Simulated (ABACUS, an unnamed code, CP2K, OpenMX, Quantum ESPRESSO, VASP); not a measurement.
# NiHg: programs and potentials compared

```
Hg Ni
1.0
     2.98399    0.00000    0.00000
     0.00000    2.98399    0.00000
     0.00000    0.00000    3.14000
Hg Ni
1 1
Direct
  0.00546 0.99824 0.02097
  0.50696 0.48982 0.50543
```

Atoms were shifted at random by some hundredths of an Å from the given cell, which wasn't relaxed again for these runs.

Alike in all runs: task single point; functional PBE; k mesh 9 × 9 × 9; occupations fermi-dirac, width 0.05 eV; collinear spin, ferromagnetic start; no spin-orbit coupling. Pressure is positive in compression and, in plane waves, holds the error of the finite cutoff.

```csv
program and potentials,plane-wave cutoff (eV),notes,pressure (GPa),net moment per atom (μB),largest force (eV/Å),energy over the undisturbed cell (meV/atom)
"VASP, PBE PAW files Hg, Ni, 520 eV",520,11 valence electrons an atom on average,?,?,?,-
"unnamed code, all-electron LAPW, scalar-relativistic",-,-,18.60,0.00,0.460,-
"CP2K, POTENTIAL_UZH Hg GTH-PBE-q12, Ni GTH-PBE-q18; TZVP-MOLOPT-PBE-GTH basis",-,atomic basis; 15 valence electrons an atom on average,21.00,0.00,0.542,7.32
"OpenMX, OpenMX 2013 PBE set, Hg8.0-s3p2d2f1, Ni6.0H-s3p2d2, grid cutoff 500 Ry",-,atomic basis; 18 valence electrons an atom on average,20.34,0.00,0.507,7.03
"ABACUS, PseudoDojo NC SR 0.4.1 PBE standard, plane waves",1333,19 valence electrons an atom on average,18.33,0.00,0.454,6.26
"Quantum ESPRESSO, SSSP 1.3 efficiency PBE",816,19 valence electrons an atom on average,17.99,0.00,0.460,6.31
```

Question: Estimate from the other rows what the run with VASP, PBE PAW files Hg, Ni, 520 eV gave.

Answer: Pressure 20.26 GPa; net moment per atom 0.00 μB; largest force 0.475 eV/Å. The other rows, which needn't bracket it: pressure 17.99 to 21.00; net moment per atom 0.00; largest force 0.454 to 0.542; energy over the undisturbed cell 6.26 to 7.32.

Time and hardware:

- VASP: on 1 core of an AMD EPYC 7R43 (Zen 3), started by `mpirun -np 1 vasp_std > vasp.out`.
- unnamed code: 9.5 min of wall time on 2 threads of an Intel Xeon at 2.5 GHz (Skylake/Cascade Lake), started by `dft run input.yaml --threads 2 --pin off --max-ram 6144MiB --backend cpu --events-out ev --progress --plain --runs-dir out`.
- CP2K: on 1 thread of an Arm Neoverse V1, started by `OMP_NUM_THREADS=1 cp2k.psmp -i nihg_scf.inp -o nihg_scf.out`.
- OpenMX: on 1 thread of an Arm Neoverse V1, started by `openmx NiHg.dat -nt 1 > NiHg.std`.
- ABACUS: on 4 cores (one MPI rank each) of an Intel Xeon 6975P-C (Granite Rapids), started by `OMP_NUM_THREADS=1 mpirun -np 4 abacus > log`.
- Quantum ESPRESSO: on 2 cores (one MPI rank each) of an Arm Neoverse V1, started by `OMP_NUM_THREADS=1 mpirun -n 2 pw.x -nk 2 -in pw.in > pw.out`.

Time is that of a single run on a shared host, so it is rough. A run may also have computed things that aren't shown. The unnamed code was a development build. Quantum ESPRESSO was version 7.5.
